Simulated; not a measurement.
# TaRu: the cost of one run

Computed with an electronic-structure code (DFT PBE, scalar-relativistic, plane waves, PAW, unless a step's input says otherwise).

1 further run of the same task is left out (it didn't finish).

### Step 1. The starting structure

The structure is tetragonal, space group P4/mmm (No. 123). The conventional cell has a = 3.053 Å, b = 3.053 Å, c = 3.389 Å, α = 90.00°, β = 90.00°, γ = 90.00°. Ta (site symmetry 4/mmm) is surrounded by 8 Ru at 2.74 Å and 4 Ta at 3.05 Å. Ru (site symmetry 4/mmm) is surrounded by 8 Ta at 2.74 Å and 4 Ru at 3.05 Å.

Structure file:

```xyz
2
Lattice="3.0530 0.0000 0.0000 0.0000 3.0530 0.0000 0.0000 0.0000 3.3890" Properties=species:S:1:pos:R:3 pbc="T T T"
Ta    1.5265    1.5265    1.6945
Ru    0.0000    0.0000    0.0000
```

The structure comes from the Crystallography Open Database.

### Step 2. A first look at the start

The input, input.yaml:

```yaml
crystal:
  lattice:
    - [3.053, 0.0, 0.0]
    - [0.0, 3.053, 0.0]
    - [0.0, 0.0, 3.389]
  atoms:
    - { symbol: Ta, position: [0.5, 0.5, 0.5] }
    - { symbol: Ru, position: [0.0, 0.0, 0.0] }
basis:
  ecutwfc: 420
kpoints:
  mp_grid: { grid: [6, 6, 6] }
hamiltonian:
  xc: pbe
scf:
  occupations: { method: gaussian, width: 0.1 }
output:
  forces: true
  stress: true
  eigenvalues: true
```

The run is started by

```sh
$ dft run input.yaml --threads 1 --pin off --max-ram 1228MiB --backend cpu --events-out ev --progress --plain --runs-dir out
```

Q: Estimate wall time and peak memory on 1 thread of an x86-64 CPU, shared host.

About 2.9 s, with a peak of 0.37 GiB.
